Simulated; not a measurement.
## Calculated gradients around a point defect for MgS with Cl replacing S

Defect: Cl replacing S, cell charge +1, 54 atoms; a supercell of MgS (rock salt type, Fm-3m) built from a computed structure from the Materials Project (it need not be an observed phase), with all atoms left at the host's positions.

Space group Fm-3m (No. 225); a = 15.6264 Å.

```csv
site,Wyckoff,site symmetry,x,y,z
Mg1,32f,.3m,0.3333,0.8333,0.8333
Mg2,24e,4m.m,0.5000,0.0000,0.8333
Mg6,48h,m.m2,0.8333,0.1667,0.0000
Mg27,4a,m-3m,0.0000,0.5000,0.5000
Cl,4b,m-3m,0.5000,0.0000,0.0000
S29,48i,m.m2,0.6667,0.1667,0.0000
S32,32f,.3m,0.8333,0.1667,0.1667
S42,24e,4m.m,0.0000,0.5000,0.3333
```

One atom of each set is listed; the run and its k-mesh use a cell of 54 atoms with edges of 11.05, 11.05, 11.05 Å.

Computed with an electronic-structure code: DFT, PBE, plane waves and PAW, scalar-relativistic, 420 eV cutoff, Γ-centred 2×2×2 k-points, Fermi–Dirac smearing 0.01 eV, cell charge +1.

V_zz is the principal component of the electric field gradient with the largest magnitude, η = (V_xx − V_yy)/V_zz and C_Q = eQV_zz/h.

Moments used: Q(35Cl) = -81.12 mb; Q(25Mg) = 199.4 mb; Q(33S) = -69.40 mb.

(1) List the sites by distance from the defect with their parameters.

Answers

(1) The run is not spin-polarised.

```csv
site,atoms alike,distance (Å),V_zz (10²¹ V/m²),η,C_Q (MHz)
Cl,1,0.00,0.00,–,0
Mg2,6,2.60,1.01,0.00,4.88
S29,12,3.68,1.83,0.00,-3.07
Mg1,8,4.51,<0.005,–,≈0
S42,6,5.21,0.14,0.00,-0.229
Mg6,12,5.82,-0.093,0.63,-0.448
S32,8,6.38,-0.37,0.00,0.614
Mg27,1,7.81,0.00,–,0
```

In the pure host every site is cubic and has no gradient, so all of these come from the defect and its images.

The impurity has 6 Mg at 2.60 Å.

The defect repeats with the cell of 54 atoms, so it feels its images. Mg6, S32 and Mg27 lie about as near to a second image as to the first, so V_zz and η there (zeros too) aren't those beside a lone defect. A uniform background compensates the cell's charge. The neighbours have not yet relaxed around the defect (largest force 1.1 eV/Å), and relaxing can change the values around it severalfold.

Cost: the run behind this (54 atoms in its input) needed 82 s (wall time) on one thread of Arm Neoverse V2, with a peak memory of 1.7 GiB. Command: `dft run input.yaml --threads 1 --pin off --max-ram 3072MiB --backend cpu --events-out ev --progress --plain --runs-dir out`. The machine was shared, so the time is rough. The program was a development build.
